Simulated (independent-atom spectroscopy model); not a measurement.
## YMoClO₄: X-ray fluorescence

Material: YMoClO₄, density 3.948 g/cm³ (from a cell in the Crystallography Open Database). Simulated primary fluorescence of a thick homogeneous sample (Sherman equation, xraylib cascade cross sections); no secondary enhancement or detector response. Only a fixed set of main lines is modelled (Kα, Kβ; from Sc Lℓ, Lη, Lα, Lβ1-4,6,15, Lγ1-3; from Gd Mα and Mβ, which are rough), and Siegbahn partners within 80 eV are merged at their weighted mean. Lines under 1 keV or 0.3 % are left out.

Conditions: 15 keV photons, incidence 45°, take-off 45° from the surface.

```tsv
energy (keV)	assignment	relative intensity	depth (μm)
1.686	Y Lℓ	2.2	1.5
1.762	Y Lη	1.0	1.7
1.922	Y Lα1,2	79.0	2.1
1.996	Y Lβ1	41.3	2.3
2.016	Mo Lℓ	6.3	2.3
2.035	Y Lβ6	0.55	2.4
2.068	Y Lβ3,4	15.6	2.5
2.078	Y Lβ2,15	0.49	2.5
2.120	Mo Lη	1.1	1.4
2.293	Mo Lα1,2	100.0	1.4
2.347	Y Lγ2,3	1.3	1.5
2.395	Mo Lβ1	34.5	1.4
2.458	Mo Lβ6	0.70	1.5
2.467	Mo Lβ3,4	20.0	1.5
2.518	Mo Lβ2,15	3.9	1.6
2.622	Cl Kα1,2	95.0	1.2
2.623	Mo Lγ1	1.0	1.3
2.816	Cl Kβ1,3	7.9	1.3
2.831	Mo Lγ2,3	2.4	1.1
```

The depth is the 1/e sampling depth of each line in this geometry.

No peak is listed for O: its lines are not excited, lie outside the range or fall under the cut.
